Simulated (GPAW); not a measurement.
# HfS2 (P-3m1) in GPAW: further runs, part 3 of 3

GPAW 26.7.0. The steps go on from the part before.

## 6. Band structure, PBEsol+U

Input file run.py:

```python
from ase import Atoms
from ase.dft.bandgap import bandgap
from ase.io import write
from ase.units import GPa
from gpaw import GPAW, PW, setup_paths

setup_paths.insert(0, '.')

atoms = Atoms(['Hf', 'S', 'S'],
              cell=[[3.63966418, 0.0, 0.0],
                    [-1.81983209, 3.1520416411, 0.0],
                    [0.0, 0.0, 6.05556247]],
              scaled_positions=[[0.0, 0.0, 0.0],
                                [0.3333333333, 0.6666666667, 0.23604795],
                                [0.6666666667, 0.3333333333, 0.76395205]],
              pbc=True)

calc = GPAW(mode=PW(600),
            xc='PBEsol',
            kpts={'size': (8, 8, 5), 'gamma': True},
            occupations={'name': 'fermi-dirac', 'width': 0.05},
            setups={'Hf': ':d,8.0'},
            nbands=24,
            convergence={'density': 1e-05, 'energy': 1e-05},
            maxiter=150,
            txt='gpaw.txt')
atoms.calc = calc
energy = atoms.get_potential_energy()
forces = atoms.get_forces()
stress = atoms.get_stress()
calc.write('gs.gpw')
write('result.traj', atoms)
print(f'Energy: {energy:.6f} eV')
print('Forces (eV/A):')
print(forces.round(4))
print('Stress (GPa):', (stress / GPa).round(3))
print('Fermi level:', round(calc.get_fermi_level(), 4), 'eV')
print(f'Gap: {bandgap(calc)[0]:.4f} eV, direct: {bandgap(calc, direct=True)[0]:.4f} eV')

path = atoms.cell.bandpath('GMKGALHA,LM,KH', npoints=80, eps=1e-4)
bs_calc = calc.fixed_density(kpts=path, symmetry='off', nbands=38,
                             convergence={'bands': 'CBM+6.0', 'eigenstates': 1e-6}, txt='bands.txt')
bs = bs_calc.band_structure()
bs.write('bs.json')
print(f'Gap on the path: {bandgap(bs_calc)[0]:.4f} eV')
```

Potentials or basis: PAW data sets generated in the run's folder for this functional, pw.

On the command line:

```console
> gpaw-setup -f PBEsol Hf S
> OMP_NUM_THREADS=1 python run.py
```

gpaw.txt:

```text
__  _  _
 | _ |_)|_||  |
 |__||  | ||/\| - 26.7.0

Input parameters:
  mode=PW(ecut=600.0),
  convergence={'density': 1e-05, 'energy': 1e-05},
  kpts=MonkhorstPack(size=(8, 8, 5), gamma=True),
  maxiter=150,
  nbands=24,
  occupations=Occupations(name='fermi-dirac', width=0.05),
  setups={'Hf': ':d,8.0'},
  xc=XC(name='PBEsol')

Diagonalizing LCAO Hamiltonian
Converting LCAO to pw mode

            S

        S

       Hf

Atoms  # Å, Bohr magnetons
|   | symbol |         x |        y |        z |    initial magnetic moments |
|---|--------|-----------|----------|----------|-----------------------------|
| 0 |     Hf |  0.000000 | 0.000000 | 0.000000 | ( 0.0000,  0.0000,  0.0000) |
| 1 |      S | -0.000000 | 2.101361 | 1.429403 | ( 0.0000,  0.0000,  0.0000) |
| 2 |      S |  1.819832 | 1.050681 | 4.626159 | ( 0.0000,  0.0000,  0.0000) |

Unit cell  # Å
| periodic |         x |        y |        z |  lengths |     angles |
|----------|-----------|----------|----------|----------|------------|
|      yes |  3.639664 | 0.000000 | 0.000000 | 3.639664 |  90.000000 |
|      yes | -1.819832 | 3.152042 | 0.000000 | 3.639664 |  90.000000 |
|      yes |  0.000000 | 0.000000 | 6.055562 | 6.055562 | 120.000000 |

Number of symmetries: 12
Symmetry operations  # r_c * U_cc + t_c -> r_c
|    | kind |            matrix            |
|----|------|------------------------------|
|  0 |  σ   |  1, 1, 0,  0,-1, 0,  0, 0, 1 |
|  1 |  S6  |  1, 1, 0, -1, 0, 0,  0, 0,-1 |
|  2 |  E   |  1, 0, 0,  0, 1, 0,  0, 0, 1 |
|  3 |  C2  |  1, 0, 0, -1,-1, 0,  0, 0,-1 |
|  4 |  C2  |  0, 1, 0,  1, 0, 0,  0, 0,-1 |
|  5 |  C3  |  0, 1, 0, -1,-1, 0,  0, 0, 1 |
|  6 |  S6  |  0,-1, 0,  1, 1, 0,  0, 0,-1 |
|  7 |  σ   |  0,-1, 0, -1, 0, 0,  0, 0, 1 |
|  8 |  σ   | -1, 0, 0,  1, 1, 0,  0, 0, 1 |
|  9 |  i   | -1, 0, 0,  0,-1, 0,  0, 0,-1 |
| 10 |  C3  | -1,-1, 0,  1, 0, 0,  0, 0, 1 |
| 11 |  C2  | -1,-1, 0,  0, 1, 0,  0, 0,-1 |

BZ-sampling:
  Number of BZ points: 320
  Number of IBZ points: 40

  Monkhorst-Pack size: [8, 8, 5]
  Monkhorst-Pack shift: [0.0625, 0.0625, 0.0]

K-points  # in reciprocal-cell coordinates
|     |                                coordinates |     weight |
|-----|--------------------------------------------|------------|
|   0 | (  0.00000000,   0.00000000,   0.00000000) | 0.00312500 |
|   1 | (  0.00000000,   0.00000000,   0.20000000) | 0.00625000 |
|   2 | (  0.00000000,   0.00000000,   0.40000000) | 0.00625000 |
|   3 | (  0.12500000,   0.00000000,  -0.40000000) | 0.01875000 |
|   4 | (  0.12500000,   0.00000000,  -0.20000000) | 0.01875000 |
|   5 | (  0.12500000,   0.00000000,   0.00000000) | 0.01875000 |
|   6 | (  0.12500000,   0.00000000,   0.20000000) | 0.01875000 |
|   7 | (  0.12500000,   0.00000000,   0.40000000) | 0.01875000 |
|   8 | (  0.25000000,  -0.12500000,   0.00000000) | 0.01875000 |
[... 80 lines left out ...]
Reference energy: -431442.773977  # eV

eigensolver:
  PPCG
  Converge bands: occupied
  niter=2

density mixing:
  MSR1-Mixer
  Pratt-step length: 0.05
  Maximum mixing coefficient: 0.75
  Old densities: 10
  SVD Regularization: 0.005
  Good broyden scale: 1.0
  Trust region scale: 1.0
  Backstep threshold: 4.0
  History deletion threshold: 6.0
  Fourier metric: weight=20.0, sigma=0.015

occupation numbers:
  Fermi-Dirac:
    width: 0.0500  # eV

poisson solver:
  ecut: 4800.0  # eV

xc functional:
  name: PBEsol with 2 nearest neighbor stencil

convergence criteria:
- Maximum integral of absolute [dens]ity change: 1e-05 electrons / valence electron
- Maximum [total energy] change in last 3 cyles: 1e-05 eV / valence electron
- Maximum integral of absolute [eigenst]ate change: 4e-08 eV^2 / valence electron
maximum number of iterations: 150

SCF iterations
|iter     | |      energy | eigst |  dens |
|---------|-|-------------|-------|-------|
|iter:   1| |  -17.840480 | -0.02 |       |
|iter:   2| |  -17.461897 | -1.79 | -0.92 |
|iter:   3| |  -16.181500 | -0.98 | -0.96 |
|iter:   4| |  -16.222405 | -2.31 | -1.53 |
|iter:   5| |  -16.231804 | -2.99 | -1.77 |
|iter:   6| |  -16.251556 | -3.50 | -2.06 |
|iter:   7| |  -16.254546 | -3.88 | -2.76 |
|iter:   8| |  -16.254979 | -4.98 | -3.31 |
|iter:   9| |  -16.255052 | -5.35 | -3.69 |
|iter:  10| |  -16.255053c| -6.89 | -4.61 |
|iter:  11| |  -16.255053c| -7.74c| -5.05c|

Converged in 11 steps
Energy contributions relative to reference atoms: (reference = -431442.773977)

Energy contributions:
  Kinetic:          20.291914
  Coulomb:         -22.891811
  Zero:             -0.103885
  External:          0.000000
  Xc:              -13.551270
  Entropy:          -0.000000
  Spinorbit:         0.000000
  ----------------------------
  Free energy:     -16.255053
  Extrapolated:    -16.255053

dipole moment: (-6.661354, -11.537803, -22.165915)  # |e|*Ang

Fermi level: 6.304
Eigenvalues  # (at kpt = [0.000, 0.000, 0.000])
| band index |      eig [eV] | occ [0-2] |
|------------|---------------|-----------|
|          0 |       -58.813 |     2.000 |
|        ... |               |           |
|          4 |        -8.090 |     2.000 |
|          5 |        -6.292 |     2.000 |
|          6 |         0.594 |     2.000 |
|          7 |         2.596 |     2.000 |
|          8 |         2.596 |     2.000 |
|          9 |         4.971 |     2.000 |
[... 8 lines left out ...]
|         18 |        11.246 |     0.000 |
|         19 |        14.228 |     0.000 |
|        ... |               |           |
|         23 |        19.070 |     0.000 |

Gap: 2.458 eV
Transition (v -> c):
  (s=0, k=5, n=11, [0.12, 0.00, 0.00]) -> (s=0, k=37, n=12, [0.50, 0.50, 0.00])
Direct/indirect transitions are different
Direct gap: 3.360 eV
Transition at: (s=0, k=12, n=11, [0.25, 0.00, -0.20])

Forces  # eV/Ang
|        x |        y |        z |
|----------|----------|----------|
| -0.00000 | -0.00000 |  0.00000 |  # Hf   0
|  0.00000 |  0.00000 |  1.10035 |  # S    1
| -0.00000 |  0.00000 | -1.10035 |  # S    2

Stress tensor  # eV/Ang^3
|         x |         y |         z |
|-----------|-----------|-----------|
| -0.062383 |  0.000000 |  0.000000 |
|  0.000000 | -0.062383 | -0.000000 |
|  0.000000 | -0.000000 | -0.046333 |

# Writing to gs.gpw (mode='')
```

Results:

| Property | Result |
| --- | --- |
| Free energy | -16.2551 eV |
| Pressure | 9.1 GPa |
| Largest force | 1.100 eV/Å |
| Band gap on the k mesh | 2.46 eV, indirect (least direct gap 3.36 eV) |
| Band gap along the path | 2.46 eV, indirect (least direct gap 3.41 eV) |

Forces in eV/Å, atoms in the order of the input:
```
Hf   0.000  0.000  0.000
S    0.000  0.000  1.100
S    0.000  0.000 -1.100
```

Levels at the corners of the path, in eV from the valence-band top:
```csv
point,band 10,band 11,band 12,band 13,band 14,band 15
Γ,-0.11,-0.11,-0.09,4.01,4.01,4.39
M,-2.06,-1.84,-1.41,2.46,5.36,6.18
K,-1.91,-1.91,-1.82,4.15,5.32,5.32
Γ,-0.11,-0.11,-0.09,4.01,4.01,4.39
A,-1.66,-0.19,-0.19,3.96,3.96,4.32
L,-1.99,-1.25,-0.99,2.48,5.43,5.46
H,-2.21,-1.57,-1.57,4.77,5.07,5.07
A,-1.66,-0.19,-0.19,3.96,3.96,4.32
L,-1.99,-1.25,-0.99,2.48,5.43,5.46
M,-2.06,-1.84,-1.41,2.46,5.36,6.18
K,-1.91,-1.91,-1.82,4.15,5.32,5.32
H,-2.21,-1.57,-1.57,4.77,5.07,5.07
```

Caveat: spin-orbit coupling is left out, which moves the levels of the heavy elements; this functional lacks dispersion, which binds the layers, so the pressure and a relaxed spacing across them are unreliable; forces of over 1 eV/Å show positions far from the minimum, so gaps and moduli don't describe the material at rest.

## 7. The runs side by side

| U | gap on the mesh (eV) | pressure (GPa) | largest force (eV/Å) |
| --- | --- | --- | --- |
| Hf d U = 2 eV | 1.44 | 1.2 | 0.27 |
| Hf d U = 3 eV | 1.62 | 2.5 | 0.40 |
| Hf d U = 4 eV | 1.80 | 3.7 | 0.53 |
| Hf d U = 6 eV | 2.15 | 6.4 | 0.80 |
| Hf d U = 8 eV | 2.46 | 9.1 | 1.10 |

Alike in all rows: task band structure; level PBEsol+U; potentials or basis PAW data sets generated in the run's folder for this functional, pw; no spin polarisation; cell as given; k mesh 8 × 8 × 5; cutoff (eV) 600; smearing fermi-dirac 0.05 eV.

On the cell as given the gap runs from 1.43 eV (PBEsol+U) to 2.46 eV (PBEsol+U).

Caveats: spin-orbit coupling is left out, which moves the levels of the heavy elements; this functional lacks dispersion, which binds the layers, so the pressure and a relaxed spacing across them are unreliable; forces of over 1 eV/Å show positions far from the minimum, so gaps and moduli don't describe the material at rest (some runs).

Absolute energies hang on the potentials; compare differences alone.

## 8. How close it comes

Step 2. Against the measured gap of HfS2, 1.96 eV (indirect; quoted in “Stress-Tuned Optical Transitions in Layered 1T-MX2 (M= Hf, Zr, Sn; X= S, Se) Crystals”, 2022, arxiv:2210.12074), the calculated 1.43 eV is off by -0.53 eV. Spin-orbit coupling on Hf is left out. The value is that of PBEsol+U, without temperature or zero-point motion. The cell is a database's relaxed one, not the measured one, which moves gaps too.

Step 3. Measured gap of HfS2: 1.96 eV (indirect; quoted in “Stress-Tuned Optical Transitions in Layered 1T-MX2 (M=Hf, Zr, Sn; X=S, Se) Crystals”, 2022, pmc:9565717). This calculation gives 1.60 eV (-0.36 eV). Spin-orbit coupling on Hf is left out. The value is that of PBEsol+U, without temperature or zero-point motion. The cell is a database's relaxed one, not the measured one, which moves gaps too.

Step 4. Against the measured gap of HfS2, 1.96 eV (indirect; quoted in “Stress-Tuned Optical Transitions in Layered 1T-MX2 (M=Hf, Zr, Sn; X=S, Se) Crystals”, 2022, pmc:9565717), the calculated 1.78 eV is off by -0.18 eV. Spin-orbit coupling on Hf is left out. The value is that of PBEsol+U, without temperature or zero-point motion. The cell is a database's relaxed one, not the measured one, which moves gaps too.

Step 5. Against the measured gap of HfS2, 1.96 eV (indirect; quoted in “Stress-Tuned Optical Transitions in Layered 1T-MX2 (M= Hf, Zr, Sn; X= S, Se) Crystals”, 2022, arxiv:2210.12074), the calculated 2.14 eV is off by +0.18 eV. Spin-orbit coupling on Hf is left out. The value is that of PBEsol+U, without temperature or zero-point motion. The cell is a database's relaxed one, not the measured one, which moves gaps too.

Step 6. Against the measured gap of HfS2, 1.96 eV (indirect; quoted in “Stress-Tuned Optical Transitions in Layered 1T-MX2 (M= Hf, Zr, Sn; X= S, Se) Crystals”, 2022, arxiv:2210.12074), the calculated 2.46 eV is off by +0.50 eV. Spin-orbit coupling on Hf is left out. The value is that of PBEsol+U, without temperature or zero-point motion. The cell is a database's relaxed one, not the measured one, which moves gaps too.
